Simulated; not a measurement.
The calculation used an electronic-structure code, DFT PBE, scalar-relativistic, plane waves, PAW.

Levels along Γ–M–K–Γ–A–L–H–A | L–M | H–K, in eV from the Fermi level, sorted by energy at each point. Points in fractions of the primitive reciprocal vectors: Γ (0.000 0.000 0.000), M (0.500 0.000 0.000), K (0.333 0.333 0.000), A (0.000 0.000 0.500), L (0.500 0.000 0.500), H (0.333 0.333 0.500).
```csv
point,"k (1/Å, with 2π)",band 15,band 16,band 17,band 18,band 19,band 20,band 21
Γ,0.000,-4.05,-2.85,-2.73,-1.05,-1.05,0.32,0.32
-,0.174,-4.21,-2.96,-2.69,-1.50,-0.90,0.50,0.76
-,0.347,-4.60,-3.23,-2.46,-2.02,-0.45,0.90,1.70
-,0.521,-4.49,-3.38,-2.98,-1.46,0.27,1.31,1.87
-,0.695,-4.12,-3.46,-3.39,-0.70,1.18,1.59,1.65
-,0.869,-3.80,-3.64,-3.53,-0.08,1.72,1.76,1.98
-,1.042,-3.83,-3.58,-3.58,0.36,1.44,1.76,2.71
M,1.216,-3.91,-3.59,-3.50,0.55,1.33,1.77,2.94
-,1.316,-4.05,-3.67,-3.37,0.50,1.42,1.88,2.93
-,1.417,-4.33,-3.88,-3.09,0.37,1.66,2.18,2.80
-,1.517,-4.68,-4.17,-2.72,0.20,2.01,2.52,2.60
-,1.617,-5.09,-4.47,-2.27,0.01,2.25,2.28,2.41
-,1.717,-5.52,-4.73,-1.76,-0.20,2.00,2.05,2.59
-,1.818,-5.94,-4.90,-1.25,-0.46,1.86,1.98,2.34
K,1.918,-6.35,-4.96,-0.81,-0.81,1.88,2.07,2.07
-,2.119,-5.50,-4.77,-1.65,-0.31,1.28,2.55,2.60
-,2.319,-4.78,-4.37,-2.45,-0.23,0.76,2.43,2.91
-,2.520,-4.37,-3.96,-2.96,-0.76,1.00,2.15,2.23
-,2.720,-4.42,-3.62,-2.96,-1.47,0.83,1.76,1.81
-,2.921,-4.68,-3.34,-2.43,-2.12,-0.20,1.13,1.91
-,3.122,-4.23,-3.01,-2.64,-1.61,-0.84,0.56,0.88
Γ,3.322,-4.05,-2.85,-2.73,-1.05,-1.05,0.32,0.32
-,3.403,-4.08,-3.32,-2.29,-0.99,-0.99,0.35,0.35
-,3.483,-4.17,-3.87,-1.82,-0.83,-0.83,0.43,0.43
-,3.564,-4.29,-4.29,-1.39,-0.58,-0.58,0.53,0.56
-,3.644,-4.43,-4.43,-0.99,-0.28,-0.28,0.45,0.69
-,3.725,-4.57,-4.57,-0.64,0.05,0.05,0.33,0.80
-,3.806,-4.70,-4.70,-0.32,0.17,0.37,0.37,0.79
A,3.886,-4.81,-4.81,-0.05,-0.05,0.64,0.64,0.64
-,4.060,-4.80,-4.80,-0.43,-0.43,0.59,0.59,0.84
-,4.234,-4.78,-4.78,-1.02,-1.02,0.58,0.58,1.12
-,4.407,-4.79,-4.79,-1.47,-1.47,0.79,0.79,1.44
-,4.581,-4.85,-4.85,-1.64,-1.64,1.26,1.26,1.90
-,4.755,-4.93,-4.93,-1.57,-1.57,1.91,1.91,2.48
-,4.928,-5.01,-5.01,-1.40,-1.40,2.53,2.53,3.04
L,5.102,-5.04,-5.04,-1.32,-1.32,2.81,2.81,3.28
-,5.202,-5.03,-5.03,-1.30,-1.30,2.69,2.69,3.38
-,5.303,-5.01,-5.01,-1.24,-1.24,2.49,2.49,3.41
-,5.403,-5.00,-5.00,-1.15,-1.15,2.29,2.29,3.40
-,5.503,-4.98,-4.98,-1.02,-1.02,2.09,2.09,3.38
-,5.604,-4.96,-4.96,-0.86,-0.86,1.89,1.89,3.37
-,5.704,-4.93,-4.93,-0.71,-0.71,1.73,1.73,3.37
H,5.804,-4.92,-4.92,-0.65,-0.65,1.67,1.67,3.37
-,6.005,-4.96,-4.96,-0.93,-0.93,1.84,1.84,3.42
-,6.205,-5.00,-5.00,-1.46,-1.46,1.96,1.96,3.31
-,6.406,-4.93,-4.93,-1.81,-1.81,1.83,1.83,2.48
-,6.607,-4.81,-4.81,-1.73,-1.73,1.33,1.33,1.57
-,6.807,-4.78,-4.78,-1.23,-1.23,0.69,0.69,1.23
-,7.008,-4.79,-4.79,-0.52,-0.52,0.58,0.58,0.89
A,7.208,-4.81,-4.81,-0.05,-0.05,0.64,0.64,0.64
L,7.208,-5.04,-5.04,-1.32,-1.32,2.81,2.81,3.28
-,7.289,-5.30,-4.75,-1.68,-0.96,2.65,2.95,3.05
-,7.370,-5.53,-4.46,-2.04,-0.62,2.47,2.65,3.08
-,7.450,-5.33,-4.17,-2.40,-0.30,2.28,2.29,3.15
-,7.531,-4.90,-3.91,-2.74,0.00,1.95,2.09,3.07
-,7.611,-4.50,-3.70,-3.07,0.26,1.66,1.93,3.00
-,7.692,-4.14,-3.56,-3.38,0.46,1.43,1.81,2.95
M,7.773,-3.91,-3.59,-3.50,0.55,1.33,1.77,2.94
H,7.773,-4.92,-4.92,-0.65,-0.65,1.67,1.67,3.37
-,7.853,-4.97,-4.97,-0.66,-0.66,1.69,1.69,3.20
-,7.934,-5.11,-5.11,-0.68,-0.68,1.75,1.75,2.92
-,8.014,-5.32,-5.32,-0.72,-0.72,1.83,1.83,2.61
-,8.095,-5.59,-5.25,-0.75,-0.75,1.92,1.92,2.32
-,8.175,-5.88,-5.09,-0.78,-0.78,1.99,1.99,2.09
-,8.256,-6.17,-4.99,-0.80,-0.80,1.93,2.05,2.05
K,8.337,-6.35,-4.96,-0.81,-0.81,1.88,2.07,2.07
```

The cell has space group P6_3/mmc, 4 atoms and 36 electrons in the valence of the PAW potentials, and holds 2 elements, among them N; it is relaxed at this level.

Cutoff 420 eV, k mesh 18×18×8. No spin polarisation.

Task: Which material gives these bands?

Result: NbN, conventional cell a = 2.983 Å, b = 2.983 Å, c = 5.568 Å, α = 90.00°, β = 90.00°, γ = 120.00°. Other compounds weren't ruled out.

It was relaxed from a cell as deposited in COD.

Wall times with 4 atoms in the input, where recorded: PBE single point, 51 s; PBE cell relaxation, 52 s. They ran on one thread of Arm Neoverse V1. Launch command: `dft run input.yaml --threads 1 --pin off --max-ram 2560MiB --backend cpu --events-out ev --progress --plain --runs-dir out`. The times give a sense of scale, and aren't a controlled comparison. The hosts were shared with other jobs. The program was a development build.
